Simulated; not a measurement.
A plane-wave DFT run (scalar-relativistic PAW potentials unless the input names others): input and command.

```yaml
crystal:
  lattice:
    - [5.015139608, 0.0, 0.0]
    - [-2.507569804, 4.343238304, 0.0]
    - [0.0, 0.0, 3.849525]
  atoms:
    - { symbol: H, position: [0.3333333333, 0.6666666667, 0.25], spin: 1.03 }
    - { symbol: H, position: [0.6666666667, 0.3333333333, 0.75], spin: 1.03 }
basis:
  ecutwfc: 420
kpoints:
  mp_grid: { grid: [6, 6, 6] }
hamiltonian:
  xc: pbe
scf:
  occupations: { method: gaussian, width: 0.05 }
  convergence: { dr2_threshold: 0.0 }
  max_iter: 100
output:
  forces: true
  eigenvalues: true
  stress: true
magnetization:
  spin_polarized: true
```

```bash
dft run input.yaml --threads 1 --pin off --max-ram 1228MiB --backend cpu --events-out ev --progress --plain --runs-dir out
```

Q: What will the program do with this input?

A: The program refuses it, because of an SCF threshold below what rounding errors let most runs reach (scf.convergence.dr2_threshold: not typed → 0.0). Without that key it is accepted.

Abridged log:
```
Error: invalid value for `scf.convergence.dr2_threshold`: must be finite and > 0; got 0 eV
```